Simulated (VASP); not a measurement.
Crystal: LiTaO3.

```xyz
10
Lattice="2.5770 1.4878 4.5943 -2.5770 1.4878 4.5943 0.0000 -2.9757 4.5943" Properties=species:S:1:pos:R:3 pbc="T T T"
Li    0.0000    0.0000    3.8703
Li    0.0000    0.0000   10.7618
Ta    0.0000    0.0000    0.0124
Ta    0.0000    0.0000    6.9039
O    -0.6299   -1.4430    5.5564
O     1.5647    0.1760    5.5564
O    -0.9348    1.2670    5.5564
O    -1.6422   -0.2208    7.8536
O     0.6299    1.5326    7.8536
O     1.0123   -1.3118    7.8536
```

```yaml
Program: VASP 6.6.1
Task: relaxation of cell and atoms
Functional: PBE
Potentials_or_basis: VASP PAW PBE potentials, release 64 (Li_sv, Ta_pv, O)
Cutoff: 600 eV
k_mesh: 6 × 6 × 6
Occupations: gaussian, width 0.02 eV
Spin: no spin polarisation
```

At the start: pressure 5.7 GPa; volume 10.57 Å³/atom.

Task: How do energy, volume and symmetry change on relaxing?

Result: Over 20 steps the energy falls by 4.9 meV/atom and the volume is 10.83 Å³/atom (+2.4 %); space group R3c (No. 161, to 0.05 Å).

The path:
```csv
step,energy change (eV),largest force (eV/Å),pressure (GPa),volume (Å³)
1,0.0000,0.2865,5.69,105.69
2,0.0536,0.5194,-7.33,111.54
3,-0.0456,0.0905,0.06,107.99
4,-0.0456,0.0855,0.16,107.94
5,-0.0474,0.0399,0.07,108.11
6,-0.0479,0.0487,0.00,108.24
7,-0.0482,0.0227,-0.08,108.26
8,-0.0483,0.0183,-0.15,108.29
9,-0.0483,0.0148,0.24,108.12
10,-0.0483,0.0156,0.05,108.20
11,-0.0484,0.0131,0.04,108.21
12,-0.0485,0.0085,0.02,108.24
13,-0.0485,0.0155,-0.02,108.29
14,-0.0485,0.0107,0.00,108.26
15,-0.0486,0.0051,-0.04,108.28
16,-0.0486,0.0064,-0.09,108.30
17,-0.0486,0.0071,0.07,108.24
18,-0.0486,0.0047,0.01,108.26
19,-0.0486,0.0047,0.01,108.26
20,-0.0486,0.0035,0.00,108.26
```

Final structure:
```
CELL_PARAMETERS angstrom
2.59527 1.49838 4.64009
-2.59527 1.49838 4.64009
0.00000 -2.99676 4.64009
ATOMIC_POSITIONS crystal
Li 0.28220 0.28220 0.28220
Li 0.78220 0.78220 0.78220
Ta 0.99996 0.99996 0.99996
Ta 0.49996 0.49996 0.49996
O 0.11852 0.36358 0.72684
O 0.72684 0.11852 0.36358
O 0.36358 0.72684 0.11852
O 0.22684 0.86358 0.61852
O 0.86358 0.61852 0.22684
O 0.61852 0.22684 0.86358
```

Caveat: the cutoff is under 1.25 times the usual one of these potentials, so pressure, stress and relaxed cells hold a basis-set (Pulay) error.

Cost: the PBE cell relaxation behind this (10 atoms in its input) took 30 min on one MPI rank of Intel Xeon 6975P-C (Granite Rapids). Command: `mpirun -np 1 vasp_std > vasp.out`. The host was shared, so the time is rough.
